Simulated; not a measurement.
# Hf (P6_3/mmc): further runs, part 2 of 2

The steps go on from the part before.

### Step 3. Relaxation of cell and atoms, PBE, target pressure 20 GPa, at which the enthalpy is minimised

The input, input.yaml:

```yaml
crystal:
  lattice:
    - [3.1967, 0.0, 0.0]
    - [-1.59835, 2.7684234083, 0.0]
    - [0.0, 0.0, 5.0578]
  atoms:
    - { symbol: Hf, position: [0.6666666667, 0.3333333333, 0.75] }
    - { symbol: Hf, position: [0.3333333333, 0.6666666667, 0.25] }
hamiltonian:
  xc: pbe
  pseudopotentials: { kind: paw }
kpoints:
  mp_grid: { grid: [10, 10, 5] }
scf:
  occupations: { method: fermi_dirac, width: 0.05 }
output:
  forces: true
  stress: true
  eigenvalues: true
relax:
  f_tol: 0.01
  max_steps: 40
  cell: { stress_tol: 0.05, p_target: 20.0 }
```

Potentials or basis: built-in PAW.

Run with:

```bash
$ dft run input.yaml --threads 2 --pin off --max-ram 5632MiB --backend cpu --events-out ev --progress --plain --runs-dir out
```

The program printed:

```text
Warning: RAYON_NUM_THREADS=2 ignored (pool sized by the plan → 2); use --threads N
Engine: dft, aarch64-unknown-linux-gnu
Pseudopotentials: kind: paw
Pseudopotential: Hf, paw, valence charge 26, recommended cutoff 420 eV (normal), Hf.paw
Functional definition: PBE
  parameter kappa = 0.804
  parameter beta = 0.06672455060314922
  exchange = pbe_x(kappa = kappa, mu = beta*pi^2/3)
  correlation = pbe_c(beta = beta)
Crystal: 2 atoms, lattice volume = 44.761 Å³
Basis set: ecut = 420 eV, 881 PW (Γ), exchange–correlation on 48×48×72 points (8 copies of the dense FFT grid, shifted against one another)
Bands: 32, of which v1, the nominal top of the filled ones, is band 26 counted from 1 (25 counted from 0)
Symmetry: 24 space group operations
Space group: P63/mmc (ITA 194), of the structure as read, at distance tolerance 3.6e-5 Å
k-points: 42 of 500
Non-local potential: Hf, projectors of the file, l = 0: 3, l = 1: 2, l = 2: 2, l = 3: 3
PAW form: soft (Blöchl's): semilocal exchange-correlation on the pseudo side does not see the compensation charge
PAW one-centre angular grid: Hf, 590 points (default); XC on 64 Gauss nodes
Initial density: superposition of atomic densities (neutral atoms: chi_scale 0, normalization atom), corrected by the library's trained network
Initial wavefunctions: pseudopotential atomic-orbital guess
Functional: x = pbe(κ = 0.804, μ = 0.2195149727645171), c = pbe(β = 0.06672455060314922)
SCF iter   1: F=—  HF=-31442.728190 eV  |F-HF|=—  |Δ(HF+E_count)|=         —  Δρ=3.00e-3  dr2=1.90e-3  ethr=1.77e-3  ⟨swp⟩=4.8  Hψ=4484  notcnv=0
preconditioner: auto → Kerker (q_TF=auto, 2.797 Å⁻¹)  [metal: Δε(μ)=0.012 eV  Ē_g=17.562 eV  σ=0.050 eV  W_gap=0.06  n_scr=22 (ndim 8)  ℏωp=38.5 eV  f_vac=0.000  D(μ)=1.27/eV (n_scr^D=2)]
SCF iter   2: F=—  HF=-31442.728473 eV  |F-HF|=—  |Δ(HF+E_count)|=   2.82e-4  Δρ=1.86e-3  dr2=8.08e-4  ethr=3.66e-6  ⟨swp⟩=2.4  Hψ=2455  notcnv=0
SCF iter   3: F=—  HF=-31442.728694 eV  |F-HF|=—  |Δ(HF+E_count)|=   2.21e-4  Δρ=3.06e-4  dr2=3.88e-5  ethr=1.55e-6  ⟨swp⟩=3.0  Hψ=2417  notcnv=0
[... 69 lines left out ...]
SCF converged after 5 iterations
Free energy (F): -31442.387596 eV
Harris-Foulkes:  -31442.387596 eV  (|F-HF|=1.46e-11)
Internal energy: -31442.380832 eV  (E = F + TS)
E sigma→0 (E₀):  -31442.384214 eV
Entropy (-TS):   -0.006764 eV (-3.382 meV/atom)
Fermi energy:    23.145983 eV
--- Per-component energies (eV) ---
  E_band       = 254.578660
  E_kinetic    = 860.786684
  E_local      = -9382.784551  (includes V_loc(G=0)·N_el)
  E_nonlocal   = -2487.230035
  E_hartree    = 4482.724758
  E_xc         = -604.774980
  E_vxc        = -538.414132  (∫ρ·V_xc dr)
  E_paw        = -13858.717853  (= ΣΔE_a)
  E_vpaw       = 2836.771178  (= ΣTr[D̂ρ^β])
  E_aug_tail   = -0.000003  (compensation charges beyond the density's cutoff)
  E_ewald      = -10452.384853
  E_smearing   = -0.006764  (= −TS)
  E_closure    = -0.000000  (closes the sum)
  Σ components = -31442.387596   (vs F -31442.387596, Δ=0.00e0)
--- Forces (eV/Å), atoms counted from 1 ---
  atom   1  Hf    -0.00000000    -0.00000000    -0.00000000
  atom   2  Hf    -0.00000000     0.00000000     0.00000000
  max |Σ_I F_I| component: 2.59e-16 eV/Å
--- Stress (GPa, compression-positive) ---
       19.999270       0.000000       0.000000
        0.000000      19.999270      -0.000000
        0.000000      -0.000000      20.002148
  P = ⅓ Tr σ = 20.0002 GPa (200.002 kbar)
--- Band table (eV; the first three rows and the last of 42) ---
  k-point 0: bands = ["-38.4531", "-38.3220", "-7.9131", "-6.7537", "-6.7537", "-6.5613", "-6.5613", "-6.5584", "11.6055", "11.6471", "11.6583", "11.6606", "11.6606", "11.6651", "11.6651", "11.6804", "11.6804", "11.6900", "11.7207", "11.7207", "11.7758", "11.7810", "15.3342", "18.9803", "24.3477", "24.3477", "24.3547", "24.6359", "25.3253", "25.3253", "26.1182", "26.1182"]
  k-point 1: bands = ["-38.4407", "-38.3347", "-7.7944", "-6.7355", "-6.7355", "-6.7001", "-6.5799", "-6.5799", "11.6061", "11.6425", "11.6425", "11.6477", "11.6550", "11.6656", "11.6656", "11.6905", "11.6911", "11.6911", "11.7291", "11.7291", "11.7763", "11.7805", "15.7606", "18.8636", "23.7408", "24.1670", "24.1670", "24.2840", "24.9988", "24.9988", "26.7606", "26.7606"]
  k-point 2: bands = ["-38.4081", "-38.3676", "-7.4741", "-7.0572", "-6.6878", "-6.6878", "-6.6284", "-6.6284", "11.6127", "11.6282", "11.6362", "11.6362", "11.6453", "11.6453", "11.6711", "11.6849", "11.7174", "11.7174", "11.7317", "11.7317", "11.7776", "11.7792", "16.8827", "18.1744", "23.1556", "23.5420", "24.1120", "24.1120", "24.4367", "24.4367", "28.0458", "28.0458"]
  k-point 41: bands = ["-38.3137", "-38.3086", "-7.6137", "-7.5975", "-7.3135", "-7.1919", "-6.8141", "-6.7754", "11.6437", "11.6544", "11.6588", "11.6655", "11.6680", "11.6721", "11.6829", "11.6859", "11.6898", "11.6923", "11.6927", "11.7027", "11.7472", "11.7475", "20.7603", "20.7896", "21.7555", "21.8653", "22.9966", "23.2606", "25.4881", "26.4490", "29.0424", "29.4810"]
--- Relaxed structure (5 steps of the walk, 5 accepted, 2 SCFs on fresh bases) ---
  F+E_penalty+E_count = -31442.38759569 eV   max|allowed force component| = 9.252e-17 eV/Å   (the final SCF, on the basis selected at the relaxed cell)
  cell:  # Å, volume = 38.9041 Å³
    - [3.0466875500172286, -1.8495769664347428e-33, 0.0]
    - [-1.5233437750086143, 2.638508815708692, -4.613963825756695e-18]
    - [0.0, -8.429529301060325e-18, 4.839590118734865]
  atoms:
    - { symbol: Hf, position: [0.6666666666666666, 0.33333333333333337, 0.75] }
    - { symbol: Hf, position: [0.33333333333333337, 0.6666666666666667, 0.25] }
```

Run time: 12 s. Hardware: 2 threads of Arm Neoverse V1, shared host; peak memory 0.35 GiB.

Results:

```
Free energy                                            : -31442.3876 eV
Relaxed volume                                         : 19.45 Å³/atom
Relaxed cell                                           : a = 3.047 Å, b = 3.047 Å, c = 4.840 Å, α = 90.00°, β = 90.00°, γ = 120.00°
Space group after relaxing (to 0.05 Å)                 : P6_3/mmc (No. 194)
Energy change on relaxing (the enthalpy is what falls) : +170.6 meV/atom
Ionic steps                                            : 7
Pressure after relaxing                                : 20.0 GPa
Band gap on the k mesh                                 : none (metal or under the smearing width)
```

Step by step:
```tsv
step	energy change (eV)	largest force (eV/Å)	volume (Å³)
1	0.0000	0.0000	44.76
2	0.3760	0.0000	38.62
3	0.3326	0.0000	38.96
4	0.3385	0.0000	38.91
5	0.3400	0.0000	38.91
6	0.3411	0.0000	38.90
7	0.3411	0.0000	38.90
```

Final structure:
```xyz
2
Lattice="3.0467 0.0000 0.0000 -1.5233 2.6385 0.0000 0.0000 0.0000 4.8396" Properties=species:S:1:pos:R:3 pbc="T T T"
Hf    1.5233    0.8795    3.6297
Hf    0.0000    1.7590    1.2099
```

Caveat: the plane-wave basis is chosen anew once the cell has moved, so the energies of steps on either side of that aren't comparable.

### Step 4. Relaxation of cell and atoms, PBE, target pressure 30 GPa, at which the enthalpy is minimised

Changes to input.yaml since step 3:

```diff
@@ -22,2 +22,2 @@
   max_steps: 40
-  cell: { stress_tol: 0.05, p_target: 20.0 }
+  cell: { stress_tol: 0.05, p_target: 30.0 }
```

Run with:

```bash
$ dft run input.yaml --threads 2 --pin off --max-ram 5632MiB --backend cpu --events-out ev --progress --plain --runs-dir out
```

Wall time 11 s (2 threads of Arm Neoverse V1, shared host); peak memory 0.36 GiB.

Results (log left out):

| Property | Result |
| --- | --- |
| Free energy | -31442.0738 eV |
| Relaxed volume | 18.44 Å³/atom |
| Relaxed cell | a = 2.989 Å, b = 2.989 Å, c = 4.767 Å, α = 90.00°, β = 90.00°, γ = 120.00° |
| Space group after relaxing (to 0.05 Å) | P6_3/mmc (No. 194) |
| Energy change on relaxing (the enthalpy is what falls) | +327.5 meV/atom |
| Ionic steps | 6 |
| Pressure after relaxing | 30.0 GPa |
| Band gap on the k mesh | none (metal or under the smearing width) |

The path:
```tsv
step	energy change (eV)	largest force (eV/Å)	volume (Å³)
1	0.0000	0.0000	44.76
2	0.3905	0.0000	38.52
3	0.7168	0.0000	36.55
4	0.6505	0.0000	36.89
5	0.6531	0.0000	36.88
6	0.6549	0.0000	36.88
```

Final structure:
```cif
data_structure
_symmetry_space_group_name_H-M 'P 1'
_symmetry_Int_Tables_number 1
_cell_length_a 2.9887
_cell_length_b 2.9887
_cell_length_c 4.7673
_cell_angle_alpha 90.000
_cell_angle_beta 90.000
_cell_angle_gamma 120.000
_cell_volume 36.88
loop_
_atom_site_label
_atom_site_type_symbol
_atom_site_fract_x
_atom_site_fract_y
_atom_site_fract_z
_atom_site_occupancy
Hf1 Hf 0.66667 0.33333 0.75000 1
Hf2 Hf 0.33333 0.66667 0.25000 1
```

Levels at points of the mesh, in eV from the Fermi level:
```tsv
k point	band 24	band 25	band 26	band 27	band 28	band 29
(0.00, 0.00, 0.00)	-4.38	1.18	1.18	1.43	1.44	2.22
(0.00, -0.50, 0.00)	-3.57	-2.93	-0.31	0.74	1.10	2.01
```

Caveat: the volume moved by over 15 %; the plane-wave basis is chosen anew once the cell has moved, so the energies of steps on either side of that aren't comparable. Spin-orbit coupling is left out, which matters for the levels of Hf.

### Step 5. Single point, PBE

Changes to input.yaml since step 4:

```diff
@@ -19,5 +19 @@
   eigenvalues: true
-relax:
-  f_tol: 0.01
-  max_steps: 40
-  cell: { stress_tol: 0.05, p_target: 30.0 }
```

Potentials or basis: built-in PAW.

Run with:

```bash
$ dft run input.yaml --threads 2 --pin off --max-ram 5632MiB --backend cpu --events-out ev --progress --plain --runs-dir out
```

The program printed:

```text
Warning: RAYON_NUM_THREADS=2 ignored (pool sized by the plan → 2); use --threads N
[... 5 set-up lines as earlier in the session ...]
[... 45 lines left out ...]
  Σ components = -31442.728710   (vs F -31442.728710, Δ=0.00e0)
--- Forces (eV/Å), atoms counted from 1 ---
  atom   1  Hf     0.00000000     0.00000000     0.00000000
  atom   2  Hf     0.00000000    -0.00000000    -0.00000000
  max |Σ_I F_I| component: 1.85e-17 eV/Å
--- Stress (GPa, compression-positive) ---
        0.709638       0.000000      -0.000000
        0.000000       0.709638      -0.000000
       -0.000000      -0.000000       0.360512
  P = ⅓ Tr σ = 0.5933 GPa (5.933 kbar)
--- Band table (eV; the first three rows and the last of 42) ---
  k-point 0: bands = ["-42.0140", "-41.9427", "-11.1591", "-10.4150", "-10.4150", "-10.2902", "-10.2866", "-10.2866", "8.0166", "8.0525", "8.0525", "8.0529", "8.0529", "8.0531", "8.0601", "8.0648", "8.0648", "8.0715", "8.0910", "8.0910", "8.1347", "8.1382", "12.5209", "16.1853", "20.5304", "21.0712", "21.0712", "21.3505", "21.8933", "21.8933", "22.5323", "22.5323"]
  k-point 1: bands = ["-42.0072", "-41.9496", "-11.0811", "-10.4028", "-10.4028", "-10.3788", "-10.2990", "-10.2990", "8.0182", "8.0389", "8.0389", "8.0510", "8.0548", "8.0548", "8.0571", "8.0716", "8.0716", "8.0743", "8.0965", "8.0965", "8.1350", "8.1379", "12.8839", "15.9704", "20.1076", "20.9107", "20.9107", "21.0408", "21.6159", "21.6159", "23.0814", "23.0814"]
  k-point 2: bands = ["-41.9895", "-41.9674", "-10.8724", "-10.6045", "-10.3709", "-10.3709", "-10.3312", "-10.3312", "8.0245", "8.0347", "8.0347", "8.0365", "8.0410", "8.0410", "8.0656", "8.0727", "8.0890", "8.0890", "8.0983", "8.0983", "8.1359", "8.1370", "13.8688", "15.1152", "19.8651", "20.3556", "20.8598", "20.8598", "21.1364", "21.1364", "24.1636", "24.1636"]
  k-point 41: bands = ["-41.9400", "-41.9373", "-10.9585", "-10.9464", "-10.7593", "-10.6810", "-10.4511", "-10.4272", "8.0405", "8.0476", "8.0504", "8.0550", "8.0582", "8.0610", "8.0701", "8.0711", "8.0728", "8.0742", "8.0763", "8.0806", "8.1157", "8.1159", "17.7629", "17.8302", "18.6406", "18.8123", "19.5977", "19.8482", "22.0111", "22.8810", "24.9946", "25.3346"]
```

It took 1.7 s on 2 threads of Arm Neoverse V1, shared host; peak memory 0.34 GiB.

Results:

- Free energy: -31442.7287 eV
- Pressure: 0.6 GPa
- Band gap on the k mesh: none (metal or under the smearing width)

### Step 6. The runs side by side

```csv
task,cell,target pressure (GPa),gap on the mesh (eV),pressure (GPa)
relaxation of cell and atoms,relaxed to 10 GPa,10,none,10.0
relaxation of cell and atoms,relaxed to 20 GPa,20,none,20.0
relaxation of cell and atoms,relaxed to 30 GPa,30,none,30.0
single point,as given,-,none,0.6
```

Alike in all rows: level PBE; potentials or basis built-in PAW; no spin polarisation; k mesh 10 × 10 × 5; cutoff (eV) 420; smearing fermi-dirac 0.05 eV.

Caveats: the plane-wave basis is chosen anew once the cell has moved, so the energies of steps on either side of that aren't comparable (some runs); the volume moved by over 15 % (some runs).

Total energies depend on the potentials used, so only differences within one code and one set of settings carry meaning.
